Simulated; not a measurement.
GaIr, DFT, PBE, all-electron LAPW, scalar-relativistic, run on 1 thread of Intel(R) Xeon(R) 6975P-C (Granite Rapids) on a shared host.

The geometry is COD entry 1523837, unchecked; take it as a test cell.

Command: `dft run input.yaml --threads 1 --pin off --max-ram 2048MiB --backend cpu --events-out ev --progress --plain --runs-dir out`

```yaml
crystal:
  lattice:
    - [3.004, 0.0, 0.0]
    - [0.0, 3.004, 0.0]
    - [0.0, 0.0, 3.004]
  atoms:
    - { symbol: Ga, position: [0.0, 0.0, 0.0] }
    - { symbol: Ir, position: [0.5, 0.5, 0.5] }
kpoints:
  mp_grid: { grid: [6, 6, 6] }
scf:
  occupations: { method: fermi_dirac, width: 0.05 }
hamiltonian:
  xc: pbe
  pseudopotentials: { kind: all_electron, lapw: { basis_error: 0.00025 } }
output:
  forces: true
  stress: true
  eigenvalues: true
```

Q: How large is the problem that the program sets up?

A: 20 irreducible k-points, 389 plane waves at Γ, 41 bands.

Q: Estimate the wall time and the peak memory.

A: 6.9 s of wall time for 9 SCF iterations, with a peak of 0.38 GiB. Times on shared machines scatter by tens of per cent.
